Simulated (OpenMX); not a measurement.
# SiO2 (P6_422) in OpenMX: further runs

Runs on SiO2. Level: PBE. Tasks: band structure.

All numbers are computed with OpenMX 3.8.5; they aren't measurements. Logs are shortened: lines on timing, memory, paths and dates and some standing lists are left out, and cuts for length are marked.

### 1 The crystal as given

Symmetry: P6_422, No. 181, hexagonal system. Conventional cell: a = 5.061 Å, b = 5.061 Å, c = 5.541 Å, α = 90.00°, β = 90.00°, γ = 120.00°. Si (site symmetry 222) has 4 O at 1.61 Å as nearest neighbours. Around O (site symmetry 2) lie 2 Si at 1.61 Å.

The cell comes from a database or a generator and needn't be the stable form of this composition.

### 2 Band structure, PBE

The input, SiO2.dat:

```
System.CurrrentDirectory             ./
System.Name                          SiO2
DATA.PATH                            ./DFT_DATA13
level.of.stdout                      1
level.of.fileout                     1
Species.Number                       2
<Definition.of.Atomic.Species
  Si  Si7.0-s1p1d1           Si_PBE13
  O   O5.0-s1p1              O_PBE13
Definition.of.Atomic.Species>

Atoms.Number                         9
Atoms.SpeciesAndCoordinates.Unit     FRAC
<Atoms.SpeciesAndCoordinates
    1  Si    0.5000000000    0.0000000000    0.0000000000   2.000  2.000
    2  Si    0.5000000000    0.5000000000    0.6666666667   2.000  2.000
    3  Si    0.0000000000    0.5000000000    0.3333333333   2.000  2.000
    4  O     0.2086053700    0.7913946300    0.1666666667   3.000  3.000
    5  O     0.2086053700    0.4172107400    0.5000000000   3.000  3.000
    6  O     0.4172107400    0.2086053700    0.8333333333   3.000  3.000
    7  O     0.7913946300    0.2086053700    0.1666666667   3.000  3.000
    8  O     0.7913946300    0.5827892600    0.5000000000   3.000  3.000
    9  O     0.5827892600    0.7913946300    0.8333333333   3.000  3.000
Atoms.SpeciesAndCoordinates>

Atoms.UnitVectors.Unit               Ang
<Atoms.UnitVectors
     5.0605222284    0.0000000000    0.0000000000
    -2.5302611142    4.3825408062    0.0000000000
     0.0000000000    0.0000000000    5.5413533100
Atoms.UnitVectors>

scf.XcType                           GGA-PBE
scf.SpinPolarization                 off
scf.ElectronicTemperature            580.226
scf.energycutoff                     400.0
scf.maxIter                          100
scf.EigenvalueSolver                 band
scf.Kgrid                            5 5 5
scf.Mixing.Type                      rmm-diisk
scf.Init.Mixing.Weight               0.05
scf.Min.Mixing.Weight                0.001
scf.Max.Mixing.Weight                0.3
scf.Mixing.History                   25
scf.Mixing.StartPulay                8
scf.criterion                        1.0e-8
scf.stress.tensor                    on
MD.Type                              nomd
Band.dispersion                      on
Band.Nkpath                          9
<Band.kpath
   10   0.000000  0.000000  0.000000    0.500000  0.000000  0.000000  G M
    6   0.500000  0.000000  0.000000    0.333333  0.333333  0.000000  M K
   12   0.333333  0.333333  0.000000    0.000000  0.000000  0.000000  K G
    8   0.000000  0.000000  0.000000    0.000000  0.000000  0.500000  G A
   10   0.000000  0.000000  0.500000    0.500000  0.000000  0.500000  A L
    6   0.500000  0.000000  0.500000    0.333333  0.333333  0.500000  L H
   12   0.333333  0.333333  0.500000    0.000000  0.000000  0.500000  H A
    8   0.500000  0.000000  0.500000    0.500000  0.000000  0.000000  L M
    8   0.333333  0.333333  0.000000    0.333333  0.333333  0.500000  K H
Band.kpath>
```

Potentials or basis: OpenMX 2013 PBE set, Si7.0-s1p1d1, O5.0-s1p1, grid cutoff 400 Ry.

Launch:

```sh
> openmx SiO2.dat -nt 1 > SiO2.std
```

SiO2.out:

```text
Required cutoff energy (Ryd) for 3D-grids = 400.0000
      Used cutoff energy (Ryd) for 3D-grids = 419.6021, 419.6021, 368.6637
  Num. of grids of a-, b-, and c-axes = 54, 54, 64

  Num.Grid1.    54
  Num.Grid2.    54
  Num.Grid3.    64

  Cell_Volume =    829.341988754338 (Bohr^3)
  GridVol     =      0.004443919264 (Bohr^3)
  Cell vectors (bohr) of the grid cell (gtv)
    gtv_a =  0.177092599459,  0.000000000000,  0.000000000000
    gtv_b = -0.088546299730,  0.153366689953,  0.000000000000
    gtv_c =  0.000000000000,  0.000000000000,  0.163619365028
    |gtv_a| =  0.177092599459
    |gtv_b| =  0.177092599459
    |gtv_c| =  0.163619365028

***********************************************************

***********************************************************
                  SCF history at MD= 1
***********************************************************

   SCF=   1  NormRD=  1.000000000000  Uele= -28.647702212981
   SCF=   2  NormRD=  5.454357745412  Uele= -28.207671798198
   SCF=   3  NormRD=  5.437538386585  Uele= -28.195788175089
   SCF=   4  NormRD=  2.750398754606  Uele= -26.317976525213
   SCF=   5  NormRD=  1.431277434217  Uele= -25.514413452540
   SCF=   6  NormRD=  0.940524601065  Uele= -25.362363332080
   SCF=   7  NormRD=  0.676119930989  Uele= -25.413163837495
   SCF=   8  NormRD=  0.492521461670  Uele= -25.509411821722
   SCF=   9  NormRD=  0.035325295315  Uele= -25.899686612188
   SCF=  10  NormRD=  0.008620657039  Uele= -25.906245644702
   SCF=  11  NormRD=  0.000555251724  Uele= -25.917259031108
   SCF=  12  NormRD=  0.000139910292  Uele= -25.917682001221
   SCF=  13  NormRD=  0.000007599646  Uele= -25.917581001329
   SCF=  14  NormRD=  0.000006513194  Uele= -25.917578580402
   SCF=  15  NormRD=  0.000000573502  Uele= -25.917579656526
   SCF=  16  NormRD=  0.000000083495  Uele= -25.917579766950
   SCF=  17  NormRD=  0.000000012866  Uele= -25.917579791549
   SCF=  18  NormRD=  0.000000002594  Uele= -25.917579799639

***********************************************************
        Total energy (Hartree) at MD = 1
***********************************************************

  Uele.        -25.917579799639

  Ukin.         76.678687555973
  UH0.       -1146.986338343700
  UH1.           0.418925371227
  Una.         -92.934196254144
  Unl.          20.866704621682
  Uxc0.        -14.046427644062
  Uxc1.        -14.046427644062
  Ucore.      1059.840466532218
  Uhub.          0.000000000000
  Ucs.           0.000000000000
  Uzs.           0.000000000000
  Uzo.           0.000000000000
  Uef.           0.000000000000
  UvdW           0.000000000000
  Utot.       -110.208605804869

  Note:
[... 19 lines left out ...]
  (see also PRB 72, 045121(2005) for the energy contributions)

  Chemical potential (Hartree)      -0.156250000000

***********************************************************
           Eigenvalues (Hartree) of SCF KS-eq.
***********************************************************

   Chemical Potential (Hatree) =  -0.15625000000000
   Number of States            =  48.00000000000000
   Eigenvalues
              Up-spin           Down-spin

   kloop=0
   k1=  -0.40000 k2=  -0.40000 k3=  -0.40000

    1   -0.98204637016624  -0.98204637016624
    2   -0.96430914712996  -0.96430914712996
    3   -0.95115821596761  -0.95115821596761
    4   -0.92457441031380  -0.92457441031380
    5   -0.92241646158395  -0.92241646158395
    6   -0.92196999894382  -0.92196999894382
[... 22 lines left out ...]
   29    0.11163148931542   0.11163148931542
   30    0.12764874223020   0.12764874223020
   [... 21 higher levels ...]

   kloop=1
   k1=  -0.40000 k2=  -0.40000 k3=  -0.20000

    1   -0.98134134897054  -0.98134134897054
    2   -0.96814789319995  -0.96814789319995
    3   -0.94716727911797  -0.94716727911797
    4   -0.92402797871687  -0.92402797871687
    5   -0.92318893581117  -0.92318893581117
    6   -0.92239187268530  -0.92239187268530
[... 22 lines left out ...]
   29    0.10270396273211   0.10270396273211
   30    0.12695600055580   0.12695600055580
   [... 21 higher levels ...]

   [... 60 further k-points ...]

   kloop=62
   k1=   0.00000 k2=  -0.00000 k3=   0.00000

    1   -0.99990592334846  -0.99990592334846
    2   -0.94642002505755  -0.94642002505755
    3   -0.94641097054003  -0.94641097054003
    4   -0.92504430420357  -0.92504430420357
    5   -0.92157579188736  -0.92157579188736
    6   -0.92157124618685  -0.92157124618685
[... 22 lines left out ...]
   29    0.07468305858687   0.07468305858687
   30    0.13002436442773   0.13002436442773
   [... 21 higher levels ...]

***********************************************************
                   Mulliken populations
***********************************************************

  Total spin moment (muB)   0.000000000

                    Up spin      Down spin     Sum           Diff
      1   Si      1.375394933  1.375394933   2.750789866   0.000000000
      2   Si      1.375607157  1.375607157   2.751214313   0.000000000
      3   Si      1.375371030  1.375371030   2.750742061   0.000000000
      4    O      3.312251446  3.312251446   6.624502893   0.000000000
      5    O      3.312279698  3.312279698   6.624559396   0.000000000
      6    O      3.312282295  3.312282295   6.624564590   0.000000000
      7    O      3.312251446  3.312251446   6.624502893   0.000000000
      8    O      3.312279699  3.312279699   6.624559397   0.000000000
      9    O      3.312282295  3.312282295   6.624564590   0.000000000

 Sum of MulP: up   =    24.00000 down          =    24.00000
              total=    48.00000 ideal(neutral)=    48.00000

  Decomposed Mulliken populations

    1   Si          Up spin      Down spin     Sum           Diff
            multiple
  s           0    0.298027003  0.298027003   0.596054005   0.000000000
   sum over m      0.298027003  0.298027003   0.596054005   0.000000000
   sum over m+mul  0.298027003  0.298027003   0.596054005   0.000000000
  px          0    0.198737144  0.198737144   0.397474287   0.000000000
  py          0    0.207064897  0.207064897   0.414129794   0.000000000
  pz          0    0.206009827  0.206009827   0.412019655   0.000000000
   sum over m      0.611811868  0.611811868   1.223623736   0.000000000
   sum over m+mul  0.611811868  0.611811868   1.223623736   0.000000000
  d3z^2-r^2   0    0.085651416  0.085651416   0.171302833   0.000000000
  dx^2-y^2    0    0.081829092  0.081829092   0.163658184   0.000000000
  dxy         0    0.100938019  0.100938019   0.201876038   0.000000000
  dxz         0    0.102521443  0.102521443   0.205042885   0.000000000
  dyz         0    0.094616092  0.094616092   0.189232184   0.000000000
   sum over m      0.465556062  0.465556062   0.931112125   0.000000000
   sum over m+mul  0.465556062  0.465556062   0.931112125   0.000000000

    2   Si          Up spin      Down spin     Sum           Diff
            multiple
  s           0    0.298044756  0.298044756   0.596089512   0.000000000
   sum over m      0.298044756  0.298044756   0.596089512   0.000000000
   sum over m+mul  0.298044756  0.298044756   0.596089512   0.000000000
  px          0    0.205102493  0.205102493   0.410204987   0.000000000
  py          0    0.200840918  0.200840918   0.401681836   0.000000000
  pz          0    0.205982808  0.205982808   0.411965615   0.000000000
   sum over m      0.611926219  0.611926219   1.223852438   0.000000000
   sum over m+mul  0.611926219  0.611926219   1.223852438   0.000000000
  d3z^2-r^2   0    0.085577712  0.085577712   0.171155425   0.000000000
  dx^2-y^2    0    0.096167227  0.096167227   0.192334453   0.000000000
  dxy         0    0.086632640  0.086632640   0.173265280   0.000000000
  dxz         0    0.096696565  0.096696565   0.193393129   0.000000000
  dyz         0    0.100562038  0.100562038   0.201124076   0.000000000
   sum over m      0.465636182  0.465636182   0.931272364   0.000000000
   sum over m+mul  0.465636182  0.465636182   0.931272364   0.000000000

    3   Si          Up spin      Down spin     Sum           Diff
            multiple
  s           0    0.298020155  0.298020155   0.596040311   0.000000000
   sum over m      0.298020155  0.298020155   0.596040311   0.000000000
   sum over m+mul  0.298020155  0.298020155   0.596040311   0.000000000
  px          0    0.204970500  0.204970500   0.409941000   0.000000000
  py          0    0.200817216  0.200817216   0.401634431   0.000000000
  pz          0    0.206011614  0.206011614   0.412023227   0.000000000
   sum over m      0.611799329  0.611799329   1.223598658   0.000000000
   sum over m+mul  0.611799329  0.611799329   1.223598658   0.000000000
  d3z^2-r^2   0    0.085652049  0.085652049   0.171304099   0.000000000
  dx^2-y^2    0    0.096166784  0.096166784   0.192333568   0.000000000
  dxy         0    0.086595383  0.086595383   0.173190766   0.000000000
  dxz         0    0.096577782  0.096577782   0.193155563   0.000000000
  dyz         0    0.100559548  0.100559548   0.201119095   0.000000000
   sum over m      0.465551546  0.465551546   0.931103092   0.000000000
   sum over m+mul  0.465551546  0.465551546   0.931103092   0.000000000

    4    O          Up spin      Down spin     Sum           Diff
            multiple
  s           0    0.858237894  0.858237894   1.716475789   0.000000000
   sum over m      0.858237894  0.858237894   1.716475789   0.000000000
   sum over m+mul  0.858237894  0.858237894   1.716475789   0.000000000
  px          0    0.837315806  0.837315806   1.674631612   0.000000000
  py          0    0.799714136  0.799714136   1.599428272   0.000000000
  pz          0    0.816983610  0.816983610   1.633967221   0.000000000
   sum over m      2.454013552  2.454013552   4.908027104   0.000000000
   sum over m+mul  2.454013552  2.454013552   4.908027104   0.000000000

    5    O          Up spin      Down spin     Sum           Diff
            multiple
  s           0    0.858245968  0.858245968   1.716491936   0.000000000
   sum over m      0.858245968  0.858245968   1.716491936   0.000000000
   sum over m+mul  0.858245968  0.858245968   1.716491936   0.000000000
  px          0    0.781126733  0.781126733   1.562253467   0.000000000
  py          0    0.855965276  0.855965276   1.711930551   0.000000000
  pz          0    0.816941721  0.816941721   1.633883443   0.000000000
   sum over m      2.454033730  2.454033730   4.908067461   0.000000000
   sum over m+mul  2.454033730  2.454033730   4.908067461   0.000000000
[... 34 lines left out ...]
    9    O          Up spin      Down spin     Sum           Diff
            multiple
  s           0    0.858249983  0.858249983   1.716499966   0.000000000
   sum over m      0.858249983  0.858249983   1.716499966   0.000000000
   sum over m+mul  0.858249983  0.858249983   1.716499966   0.000000000
  px          0    0.837306243  0.837306243   1.674612486   0.000000000
  py          0    0.799780392  0.799780392   1.599560784   0.000000000
  pz          0    0.816945677  0.816945677   1.633891355   0.000000000
   sum over m      2.454032312  2.454032312   4.908064625   0.000000000
   sum over m+mul  2.454032312  2.454032312   4.908064625   0.000000000

***********************************************************
       xyz-coordinates (Ang) and forces (Hartree/Bohr)
***********************************************************

<coordinates.forces
  9
    1    Si     2.53026   0.00000   0.00000  -0.000000000343  0.000000000294  0.000050687255
    2    Si     1.26513   2.19127   3.69424  -0.000000000366 -0.000000000638  0.000410369436
    3    Si    -1.26513   2.19127   1.84712   0.000000000453 -0.000000000192 -0.000461000599
    4     O    -0.94678   3.46832   0.92356  -0.008449406190  0.005381070799  0.000619151091
    5     O    -0.00000   1.82844   2.77068   0.000007300182 -0.011102856347  0.000028181764
    6     O     1.58348   0.91422   4.61779  -0.008546749792 -0.005429581460 -0.000646890938
    7     O     3.47704   0.91422   0.92356   0.008449405968 -0.005381071196  0.000619151237
    8     O     2.53026   2.55410   2.77068  -0.000007300442  0.011102857078  0.000028181729
    9     O     0.94678   3.46832   4.61779   0.008546750528  0.005429581660 -0.000646890827
coordinates.forces>

***********************************************************
       Fractional coordinates of the final structure
***********************************************************

     1     Si     0.50000000000000   0.00000000000000   0.00000000000000
     2     Si     0.50000000000000   0.50000000000000   0.66666666670000
     3     Si    -0.00000000000000   0.50000000000000   0.33333333330000
     4      O     0.20860537000000   0.79139463000000   0.16666666670000
     5      O     0.20860537000000   0.41721074000000   0.50000000000000
     6      O     0.41721074000000   0.20860537000000   0.83333333330000
     7      O     0.79139463000000   0.20860537000000   0.16666666670000
     8      O     0.79139463000000   0.58278926000000   0.50000000000000
     9      O     0.58278926000000   0.79139463000000   0.83333333330000
```

It took 61 s on 1 thread of Arm Neoverse V1, shared host; peak memory 0.84 GiB.

The run converged, but some of its settings lie outside the range that counts as converged, so its numbers aren't taken as properties of the crystal.

What came out:

| Quantity | Value |
| --- | --- |
| Free energy | -2998.9289 eV |
| Pressure | 15.5 GPa |
| Largest force | 0.571 eV/Å |
| Band gap on the k mesh | 6.41 eV, indirect (least direct gap 6.68 eV) |
| Band gap along the path | 6.41 eV, indirect (least direct gap 6.69 eV) |
| Mulliken charges | Si +1.25; O -0.62 e |

Caveat: Mulliken charges move with the basis; the basis of atomic orbitals isn't converged, which shifts pressures, moduli and gaps.

### 3 Band structure, PBE

SiO2.dat: that of step 2 with these lines changed.

```diff
@@ -7,4 +7,4 @@
 <Definition.of.Atomic.Species
-  Si  Si7.0-s1p1d1           Si_PBE13
-  O   O5.0-s1p1              O_PBE13
+  Si  Si7.0-s2p1d1           Si_PBE13
+  O   O6.0-s2p2              O_PBE13
 Definition.of.Atomic.Species>
```

Potentials or basis: OpenMX 2013 PBE set, Si7.0-s2p1d1, O6.0-s2p2, grid cutoff 400 Ry.

Launch:

```sh
> openmx SiO2.dat -nt 1 > SiO2.std
```

Wall time 2 min (1 thread of Arm Neoverse V1, shared host); peak memory 1.1 GiB.

The run converged. Its results:

```yaml
Free_energy: -3003.0086 eV
Pressure: 9.9 GPa
Largest_force: 0.275 eV/Å
Band_gap_on_the_k_mesh: 6.06 eV, indirect (least direct gap 6.32 eV)
Band_gap_along_the_path: 6.06 eV, indirect (least direct gap 6.32 eV)
Mulliken_charges: Si +0.78; O -0.39 e
```

Forces in eV/Å, atoms in the order of the input:
```
Si   0.000  0.000  0.003
Si   0.000  0.000  0.021
Si   0.000  0.000 -0.024
O   -0.178  0.129  0.029
O    0.001 -0.275  0.002
O   -0.184 -0.132 -0.031
O    0.178 -0.129  0.029
O   -0.001  0.275  0.002
O    0.184  0.132 -0.031
```

Levels at the corners of the path, in eV from the valence-band top:
```tsv
point	band 21	band 22	band 23	band 24	band 25	band 26	band 27	band 28
Γ	-0.99	-0.52	-0.52	-0.26	6.06	9.06	9.07	9.40
M	-1.27	-1.08	-0.35	-0.03	8.07	8.95	9.76	9.79
K	-1.59	-0.54	-0.53	-0.05	8.95	8.95	9.30	9.39
Γ	-0.99	-0.52	-0.52	-0.26	6.06	9.06	9.07	9.40
A	-1.27	-0.24	-0.02	-0.02	7.89	7.89	8.94	9.69
L	-0.99	-0.79	-0.74	-0.40	8.72	9.38	9.82	10.24
H	-0.96	-0.96	-0.73	-0.73	8.66	10.18	10.18	10.25
A|L	-1.27	-0.24	-0.02	-0.02	7.89	7.89	8.94	9.69
M|K	-1.27	-1.08	-0.35	-0.03	8.07	8.95	9.76	9.79
H	-0.96	-0.96	-0.73	-0.73	8.66	10.18	10.18	10.25
```

Caveat: Mulliken charges move with the basis; the basis of atomic orbitals isn't converged, which shifts pressures, moduli and gaps.

### 4 Band structure, PBE

SiO2.dat: that of step 3 with these lines changed.

```diff
@@ -7,4 +7,4 @@
 <Definition.of.Atomic.Species
-  Si  Si7.0-s2p1d1           Si_PBE13
-  O   O6.0-s2p2              O_PBE13
+  Si  Si7.0-s2p2d1           Si_PBE13
+  O   O6.0-s2p2d1            O_PBE13
 Definition.of.Atomic.Species>
```

Potentials or basis: OpenMX 2013 PBE set, Si7.0-s2p2d1, O6.0-s2p2d1, grid cutoff 400 Ry.

Launch:

```sh
> openmx SiO2.dat -nt 1 > SiO2.std
```

It took 3.3 min on 1 thread of Arm Neoverse V1, shared host; peak memory 1.2 GiB.

The run converged. Its results:

```
Free energy             : -3005.6587 eV
Pressure                : 9.1 GPa
Largest force           : 0.737 eV/Å
Band gap on the k mesh  : 6.10 eV, indirect (least direct gap 6.32 eV)
Band gap along the path : 6.10 eV, indirect (least direct gap 6.32 eV)
Mulliken charges        : Si +1.07; O -0.53 e
```

Forces in eV/Å, atoms in the order of the input:
```
Si   0.000  0.000  0.004
Si   0.000  0.000  0.021
Si   0.000  0.000 -0.025
O   -0.579  0.360  0.029
O    0.001 -0.737  0.002
O   -0.584 -0.363 -0.031
O    0.579 -0.360  0.029
O   -0.001  0.737  0.002
O    0.584  0.363 -0.031
```

Levels at the corners of the path, in eV from the valence-band top:
```
point  band 20  band 21  band 22  band 23  band 24  band 25  band 26  band 27  band 28  band 29
    Γ    -1.06    -1.06    -0.51    -0.51    -0.22     6.10     9.08     9.08     9.28     9.28
    M    -1.28    -1.24    -1.08    -0.40    -0.04     8.08     8.80     9.72     9.74     9.82
    K    -1.55    -1.55    -0.55    -0.55    -0.10     8.86     8.86     9.16     9.38    10.21
    Γ    -1.06    -1.06    -0.51    -0.51    -0.22     6.10     9.08     9.08     9.28     9.28
    A    -1.97    -1.24    -0.33    -0.01    -0.01     7.85     7.85     9.00     9.62     9.62
    L    -1.42    -1.00    -0.80    -0.77    -0.38     8.79     9.28     9.56    10.00    10.07
    H    -1.12    -0.99    -0.94    -0.73    -0.73     8.74     9.80     9.98     9.98    10.17
  A|L    -1.97    -1.24    -0.33    -0.01    -0.01     7.85     7.85     9.00     9.62     9.62
  M|K    -1.28    -1.24    -1.08    -0.40    -0.04     8.08     8.80     9.72     9.74     9.82
    H    -1.12    -0.99    -0.94    -0.73    -0.73     8.74     9.80     9.98     9.98    10.17
```

Caveat: Mulliken charges move with the basis; the basis of atomic orbitals isn't converged, which shifts pressures, moduli and gaps. PBE gaps usually lie below the measured ones, often by a third to a half.
